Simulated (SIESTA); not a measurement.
The system is BAs.

```xyz
2
Lattice="0.0000 2.3885 2.3885 2.3885 0.0000 2.3885 2.3885 2.3885 0.0000" Properties=species:S:1:pos:R:3 pbc="T T T"
As    3.5827    3.5827    3.5827
B     0.0000    0.0000    0.0000
```

Base run:

- Program: SIESTA 5.4.2
- Functional: RPBE
- Potentials or basis: PseudoDojo 0.4 standard (PBE files)
- Basis: DZP (energy shift 0.003 Ry; two zetas on semicore shells)
- Grid cutoff: 500 Ry
- Energy shift: 0.003 Ry
- k mesh: 10 × 10 × 10
- Occupations: fermi-dirac, width 0.05 eV
- Spin: no spin polarisation

Its results: band gap on the k mesh 1.39 eV, indirect (least direct gap 3.36 eV); pressure 6.9 GPa.

The run is repeated on the same cell with these changes: functional from RPBE to PBE; basis from DZP (energy shift 0.003 Ry; two zetas on semicore shells) to TZDP (energy shift 0.003 Ry; two zetas on semicore shells). What comes out?

Band gap on the k mesh 1.31 eV, indirect (least direct gap 3.30 eV); pressure 4.4 GPa.

Several settings changed at once, so the effect can't be laid on one alone.

Caveats: the basis of atomic orbitals isn't converged, which shifts pressures, moduli and gaps; the potentials were made for another functional, which shifts forces and pressure (some runs); the run breaks the cell's symmetry a little (some runs).

Wall times with 2 atoms in the input: RPBE band structure, 41 s; PBE band structure, 96 s. They ran on one thread of AMD EPYC 9R14 (Zen 4). Launch command: `siesta BAs.fdf > BAs.out 2>&1`. Each time covers all that its run computed. The hosts were shared, so the times are rough.
